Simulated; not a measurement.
**CuAgS: frozen-core PAW against all-electron methods**

```
CELL_PARAMETERS angstrom
2.02950 -3.30850 0.00000
2.02950 3.30850 0.00000
0.00000 0.00000 7.96700
ATOMIC_POSITIONS crystal
Cu 0.56720 0.43280 0.24860
Cu 0.43280 0.56720 0.74860
Ag 0.00500 0.99500 0.50000
Ag 0.99500 0.00500 0.00000
S 0.21410 0.78590 0.24840
S 0.78590 0.21410 0.74840
```

Atoms are numbered in the order listed.

The cell is a measured one (Crystallography Open Database entry 9011275); the temperature and pressure of the measurement aren't taken into account, and nothing was relaxed.

Levels of theory: DFT, PBE, PAW with the program's default frozen-core files, scalar-relativistic; DFT, PBE, all-electron LAPW, scalar-relativistic.

For PAW: a Γ-centred 10×10×5 k mesh, Fermi–Dirac smearing of 0.08 eV, cutoff 420 eV, no spin polarisation. LAPW targets a basis error of 1 meV/atom. The runs share mesh, smearing and spin set-up. Plane-wave (PAW) pressures include the program's estimate of the Pulay term.

Stress and pressure are positive in compression.

Levels count from the top of the valence band.

PAW results:

| quantity | PAW |
| --- | --- |
| pressure (GPa) | 2.30 |
| stress xx (GPa) | 1.51 |
| stress yy (GPa) | 2.40 |
| stress zz (GPa) | 3.00 |
| force on Cu1, y (eV/Å) | 0.080 |
| force on Ag3, z (eV/Å) | 0.047 |
| force on S5, y (eV/Å) | -0.074 |
| band gap (eV) | 0.676 |
| highest filled level at Y (eV) | -1.170 |
| lowest empty level at Y (eV) | 1.461 |
| highest filled level at Γ (eV) | 0.000 |
| lowest empty level at Γ (eV) | 0.856 |

What does full-potential LAPW give for the same quantities?


```json
{"quantity": "pressure (GPa)", "LAPW": "2.33"}
{"quantity": "stress xx (GPa)", "LAPW": "1.51"}
{"quantity": "stress yy (GPa)", "LAPW": "2.44"}
{"quantity": "stress zz (GPa)", "LAPW": "3.03"}
{"quantity": "force on Cu1, y (eV/Å)", "LAPW": "0.077"}
{"quantity": "force on Ag3, z (eV/Å)", "LAPW": "0.047"}
{"quantity": "force on S5, y (eV/Å)", "LAPW": "-0.074"}
{"quantity": "band gap (eV)", "LAPW": "0.677"}
{"quantity": "highest filled level at Y (eV)", "LAPW": "-1.170"}
{"quantity": "lowest empty level at Y (eV)", "LAPW": "1.461"}
{"quantity": "highest filled level at Γ (eV)", "LAPW": "0.000"}
{"quantity": "lowest empty level at Γ (eV)", "LAPW": "0.859"}
```

Of two timed runs behind this (inputs of 6 atoms), the shorter took 51 s of wall time and the longer 3.7 min, on 2 threads (processor not recorded). The program was a development build.
